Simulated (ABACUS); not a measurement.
# TePb (Fm-3m) in ABACUS: notebook, part 2 of 2

ABACUS 3.10.1.

### Step 3. Equation of state, BLYP, 31.71 Å³/atom (volume scaled by 0.94)

File run_abacus.py:

```python
"""ABACUS run from a structure file: ASE reads it, the script writes STRU, KPT and INPUT."""
import re
import subprocess
from ase.io import read
from ase.units import Bohr

atoms = read("TePb.xyz")
atoms = atoms[(-atoms.numbers).argsort(kind="stable")]  # ABACUS lists atoms element by element
pseudo = {'Pb': 'Pb_ONCV_PBE-1.2.upf', 'Te': 'Te_ONCV_PBE-1.2.upf'}
orbital = {}
magmoms = None
kmesh = [6, 6, 6]
params = {
    'suffix': 'TePb',
    'calculation': 'scf',
    'basis_type': 'pw',
    'pseudo_dir': './',
    'symmetry': 1,
    'dft_functional': 'GGA_X_B88+GGA_C_LYP',
    'ecutwfc': 83,
    'pseudo_rcut': 10,
    'nspin': 1,
    'nbands': 19,
    'ks_solver': 'dav',
    'smearing_method': 'fd',
    'smearing_sigma': 0.00367493,
    'scf_thr': 1e-08,
    'scf_nmax': 100,
    'mixing_type': 'broyden',
    'mixing_beta': 0.7,
    'cal_force': 1,
    'cal_stress': 1,
    'kpar': 4,
}

symbols = atoms.get_chemical_symbols()
elements = list(dict.fromkeys(symbols))
lines = ["ATOMIC_SPECIES"] + [f"{e} {atoms.get_masses()[symbols.index(e)]:.4f} {pseudo[e]}" for e in elements]
if orbital:
    lines += ["", "NUMERICAL_ORBITAL"] + [orbital[e] for e in elements]
lines += ["", "LATTICE_CONSTANT", f"{1 / Bohr:.10f}", "", "LATTICE_VECTORS"]
lines += [" ".join(f"{x:.10f}" for x in v) for v in atoms.cell]
lines += ["", "ATOMIC_POSITIONS", "Direct"]
for e in elements:
    lines += ["", e, "0.0", str(symbols.count(e))]
    for i, p in enumerate(atoms.get_scaled_positions(wrap=False)):
        if symbols[i] == e:
            mag = "" if magmoms is None else " mag " + " ".join(str(x) for x in (magmoms[i] if isinstance(magmoms[i], list) else [magmoms[i]]))
            lines.append(" ".join(f"{x:.10f}" for x in p) + " 1 1 1" + mag)
open("STRU", "w").write("\n".join(lines) + "\n")
open("KPT", "w").write("K_POINTS\n0\nGamma\n%d %d %d 0 0 0\n" % tuple(kmesh))
open("INPUT", "w").write("INPUT_PARAMETERS\n" + "".join(f"{k:<20s}{v}\n" for k, v in params.items()))

done = subprocess.run(['mpirun', '-np', '4', 'abacus'])
if done.returncode:
    raise SystemExit(done.returncode)
log = open("OUT.TePb/running_scf.log").read()
print("final energy (eV):", re.findall(r"FINAL_ETOT_IS (\S+)", log))
```

File TePb.xyz:

```xyz
2
Lattice="0.0000000000 3.1650427173 3.1650427173 3.1650427173 0.0000000000 3.1650427173 3.1650427173 3.1650427173 0.0000000000" Properties=species:S:1:pos:R:3 pbc="T T T"
Pb     0.0000000000      0.0000000000      0.0000000000
Te     3.1650427173      3.1650427173      3.1650427173
```

Potentials or basis: SG15 ONCV 1.2 PBE, plane waves.

Started as:

```console
$ OMP_NUM_THREADS=1 python run_abacus.py > log
```

running log:

```text
ABACUS v3.10.1

               Atomic-orbital Based Ab-initio Computation at UStc

 ------------------------------------------------------------------------------------

 READING GENERAL INFORMATION
                           global_out_dir = OUT.TePb/
                           global_in_card = INPUT
                               pseudo_dir = ./
[... 8 lines left out ...]

 READING ATOM TYPE 1
                               atom label = Pb
                      L=0, number of zeta = 1
                      L=1, number of zeta = 1
                      L=2, number of zeta = 1
             number of atom for this type = 1

 READING ATOM TYPE 2
                               atom label = Te
                      L=0, number of zeta = 1
                      L=1, number of zeta = 1
                      L=2, number of zeta = 1
             number of atom for this type = 1

                        TOTAL ATOM NUMBER = 2
DIRECT COORDINATES
    atom                   x                   y                   z     mag                  vx                  vy                  vz
taud_Pb1            0.0000000000        0.0000000000        0.0000000000  0.0000        0.0000000000        0.0000000000        0.0000000000
taud_Te1            0.5000000000        0.5000000000        0.5000000000  0.0000        0.0000000000        0.0000000000        0.0000000000

                          Volume (Bohr^3) = 427.923
                             Volume (A^3) = 63.4115

 Lattice vectors: (Cartesian coordinate: in unit of a_0)
                   +0            +3.16504            +3.16504
             +3.16504                  +0            +3.16504
             +3.16504            +3.16504                  +0
 Reciprocal vectors: (Cartesian coordinate: in unit of 2 pi/a_0)
            -0.157976           +0.157976           +0.157976
            +0.157976           -0.157976           +0.157976
            +0.157976           +0.157976           -0.157976
 The esolver type has been set to : ksdft_pw

                PAO radial cut off (Bohr) = 10

 Read in pseudopotential file is Pb_ONCV_PBE-1.2.upf
                     pseudopotential type = NC
          exchange-correlation functional = PBE
                 nonlocal core correction = 0
                        valence electrons = 14
                                     lmax = 3
                           number of zeta = 0
                     number of projectors = 8
                           L of projector = 0
                           L of projector = 0
                           L of projector = 1
                           L of projector = 1
                           L of projector = 2
                           L of projector = 2
                           L of projector = 3
                           L of projector = 3
 XC functional updated to : GGA_X_B88+GGA_C_LYP
          exchange-correlation functional = GGA_X_B88+GGA_C_LYP
                PAO radial cut off (Bohr) = 10

 Read in pseudopotential file is Te_ONCV_PBE-1.2.upf
                     pseudopotential type = NC
          exchange-correlation functional = PBE
                 nonlocal core correction = 0
                        valence electrons = 16
                                     lmax = 2
                           number of zeta = 0
                     number of projectors = 6
                           L of projector = 0
                           L of projector = 0
                           L of projector = 1
                           L of projector = 1
                           L of projector = 2
                           L of projector = 2
 XC functional updated to : GGA_X_B88+GGA_C_LYP
          exchange-correlation functional = GGA_X_B88+GGA_C_LYP
     initial pseudo atomic orbital number = 0

 SETUP THE ELECTRONS NUMBER
            electron number of element Pb = 14
      total electron number of element Pb = 14
            electron number of element Te = 16
[... 80 lines left out ...]
(for k-lattice: )
                             BRAVAIS TYPE = 2
                     BRAVAIS LATTICE NAME = 02. Cubic I (body-centered)
                                    ibrav = 2
                       right hand lattice = 1
                        ROTATION MATRICES = 48
                               nkstot_ibz = 16
K-POINTS REDUCTION ACCORDING TO SYMMETRY
     IBZ    DIRECT_X    DIRECT_Y    DIRECT_Z  WEIGHT  ibz2bz
       1  0.00000000  0.00000000  0.00000000  0.0046       0
       2  0.16666667  0.16666667  0.16666667  0.0370       1
       3  0.33333333  0.33333333  0.33333333  0.0370       2
       4  0.50000000  0.50000000  0.50000000  0.0185       3
       5  0.16666667  0.16666667  0.00000000  0.0278       7
       6  0.33333333  0.33333333  0.16666667  0.1111       8
[... 8 lines left out ...]
      15  0.50000000  0.33333333 -0.33333333  0.1111      52
      16  0.50000000  0.33333333 -0.16666667  0.0556      58

                               nkstot now = 16
[... K-POINTS DIRECT COORDINATES: 16 rows ...]

           k-point number in this process = 4
       minimum distributed K point number = 4
[... stars of the k points ...]

[... K-POINTS CARTESIAN COORDINATES: 4 rows ...]

[... K-POINTS DIRECT COORDINATES: 4 rows ...]

 SETUP PLANE WAVES FOR WAVE FUNCTIONS
     energy cutoff for wavefunc (unit:Ry) = 83
              fft grid for wave functions = [ 50, 50, 50 ]
                    number of plane waves = 6303
                         number of sticks = 451

 PARALLEL PW FOR WAVE FUNCTIONS
     PROC   COLUMNS(POT)             PW
        1            451           6303
 --------------- sum -------------------
        1            451           6303

 SETUP NONLOCAL PSEUDOPOTENTIALS IN PLANE WAVE BASIS
 Pb non-local projectors:
 projector 1 L=0
 projector 2 L=0
 projector 3 L=1
 projector 4 L=1
 projector 5 L=2
 projector 6 L=2
 projector 7 L=3
 projector 8 L=3
 Te non-local projectors:
 projector 1 L=0
 projector 2 L=0
 projector 3 L=1
 projector 4 L=1
 projector 5 L=2
 projector 6 L=2
      TOTAL NUMBER OF NONLOCAL PROJECTORS = 50

 Init Non-Local PseudoPotential table :
 Init Non-Local-Pseudopotential done.

                                     npwx = 5577

 -------------------------------------------
 SELF-CONSISTENT
 -------------------------------------------
                                 init_chg = atomic

 PW ALGORITHM --------------- ION=   1  ELEC=   1--------------------------------

 Notice: Threshold on eigenvalues was too large.
 hsover_error=0.3 > DRHO=0.0524556
 Origin diag ethr = 0.01
 New diag ethr = 0.000174852

 Density error is 0.0522804722665
                          Error Threshold = 0.000174852054103
----------------------------------------------------------
     Energy           Rydberg                 eV
----------------------------------------------------------
 E_KohnSham     -287.4139038074      -3910.4667762040
 E_Harris       -286.9948533018      -3904.7653015788
 E_Fermi        0.8521517873         11.5941198680
----------------------------------------------------------
[... 63 lines left out ...]
 Density error is 2.85730154298e-09
                          Error Threshold = 4.75187976028e-11
----------------------------------------------------------
     Energy           Rydberg                 eV
----------------------------------------------------------
 E_KohnSham     -287.4280507962      -3910.6592558617
 E_KS(sigma->0) -287.4280497330      -3910.6592413967
 E_Harris       -287.4276452831      -3910.6537385728
 E_band         -18.1500479546       -246.9440711553
 E_one_elec     -105.8648366928      -1440.3649968621
 E_Hartree      64.8570854974        882.4259184382
 E_xc           -32.3649030230       -440.3470963302
 E_Ewald        -214.0553944515      -2912.3730521775
 E_entropy(-TS) -0.0000021263        -0.0000289301
 E_descf        0.0000000000         0.0000000000
 E_exx          0.0000000000         0.0000000000
 E_Fermi        0.8582698535         11.6773604288
----------------------------------------------------------

 charge density convergence is achieved
 final etot is -3910.6592559 eV
 EFERMI = 11.677360429 eV

 STATE ENERGY(eV) AND OCCUPATIONS    NSPIN == 1
 1/4 kpoint (Cartesian) = 0.0000 0.0000 0.0000 (5577 pws)
       1       -25.1494     0.00925926
       2       -25.1494     0.00925926
       3       -25.1379     0.00925926
       4       -25.1379     0.00925926
       5       -25.1379     0.00925926
       6       -5.70459     0.00925926
[... 74 lines left out ...]
      18        12.4117    1.54837e-08
      19        20.1266    1.51245e-75

------------------------------------------------------------------------------------------
 TOTAL-FORCE (eV/Angstrom)
------------------------------------------------------------------------------------------
                       Pb1         0.0000000000         0.0000000000         0.0000000000
                       Te1         0.0000000000         0.0000000000         0.0000000000
------------------------------------------------------------------------------------------

----------------------------------------------------------------
 TOTAL-STRESS (KBAR)
----------------------------------------------------------------
        90.3641100312        -0.0000000000        -0.0000000000
        -0.0000000000        90.3641100312         0.0000000000
        -0.0000000000         0.0000000000        90.3641100312
----------------------------------------------------------------
 TOTAL-PRESSURE: 90.364110 KBAR

 --------------------------------------------
 !FINAL_ETOT_IS -3910.6592558617421673 eV
 --------------------------------------------
```

Results:

```yaml
Free_energy: -3910.6593 eV
Pressure: 9.0 GPa
Band_gap_on_the_k_mesh: 0.69 eV, direct
```

Caveat: the potentials were made for another functional, which shifts forces and pressure; spin-orbit coupling is left out, which as a rule narrows the gap of such compounds by several tenths of an eV.

### Step 4. Equation of state, BLYP, 33.05 Å³/atom (volume scaled by 0.98)

run_abacus.py is that of step 3.

File TePb.xyz:

```xyz
2
Lattice="0.0000000000 3.2093147829 3.2093147829 3.2093147829 0.0000000000 3.2093147829 3.2093147829 3.2093147829 0.0000000000" Properties=species:S:1:pos:R:3 pbc="T T T"
Pb     0.0000000000      0.0000000000      0.0000000000
Te     3.2093147829      3.2093147829      3.2093147829
```

Started as:

```console
$ OMP_NUM_THREADS=1 python run_abacus.py > log
```

It converged, with:

- Free energy: -3910.7881 eV
- Pressure: 6.3 GPa
- Band gap on the k mesh: 0.78 eV, direct

Caveat: the potentials were made for another functional, which shifts forces and pressure; spin-orbit coupling is left out, which as a rule narrows the gap of such compounds by several tenths of an eV.

### Step 5. Equation of state, BLYP, 34.40 Å³/atom (volume scaled by 1.02)

run_abacus.py is that of step 4.

File TePb.xyz:

```xyz
2
Lattice="0.0000000000 3.2523979746 3.2523979746 3.2523979746 0.0000000000 3.2523979746 3.2523979746 3.2523979746 0.0000000000" Properties=species:S:1:pos:R:3 pbc="T T T"
Pb     0.0000000000      0.0000000000      0.0000000000
Te     3.2523979746      3.2523979746      3.2523979746
```

Started as:

```console
$ OMP_NUM_THREADS=1 python run_abacus.py > log
```

Results (log left out):

```yaml
Free_energy: -3910.8759 eV
Pressure: 4.1 GPa
Band_gap_on_the_k_mesh: 0.86 eV, direct
```

Caveat: the potentials were made for another functional, which shifts forces and pressure; spin-orbit coupling is left out, which as a rule narrows the gap of such compounds by several tenths of an eV.

### Step 6. Equation of state, BLYP, 35.75 Å³/atom (volume scaled by 1.06)

run_abacus.py is that of step 5.

File TePb.xyz:

```xyz
2
Lattice="0.0000000000 3.2943690292 3.2943690292 3.2943690292 0.0000000000 3.2943690292 3.2943690292 3.2943690292 0.0000000000" Properties=species:S:1:pos:R:3 pbc="T T T"
Pb     0.0000000000      0.0000000000      0.0000000000
Te     3.2943690292      3.2943690292      3.2943690292
```

Potentials or basis: SG15 ONCV 1.2 PBE, plane waves.

Started as:

```console
$ OMP_NUM_THREADS=1 python run_abacus.py > log
```

The run converged. Its results:

```yaml
Free_energy: -3910.9301 eV
Pressure: 2.3 GPa
Band_gap_on_the_k_mesh: 0.92 eV, direct
```

Caveat: the potentials were made for another functional, which shifts forces and pressure; spin-orbit coupling is left out, which as a rule narrows the gap of such compounds by several tenths of an eV.

### Step 7. Equation of state, BLYP

Potentials or basis: SG15 ONCV 1.2 PBE, plane waves.

This step only gathers the single runs of the series.

What came out:

```yaml
Equilibrium_volume: "38.01 Å³/atom (rough: see the caveat)"
Bulk_modulus: 34 GPa (rough)
```

Energy against volume, from the lowest point:
| volume (Å³/atom) | energy (meV/atom) |
| --- | --- |
| 31.706 | 135.44 |
| 33.055 | 71.02 |
| 34.404 | 27.10 |
| 35.753 | 0.00 |

Caveat: the minimum lies near or beyond the end of the volumes run; the potentials were made for another functional, which shifts forces and pressure.

### Step 8. Comparison with measurements

Step 2. Measured gap of TePb: 0.19 eV (direct; 4.2 K; a printed reference work, monograph). This calculation gives 0.82 eV (+0.63 eV). Spin-orbit coupling on Pb, Te is left out. The value is that of BLYP, without temperature or zero-point motion.
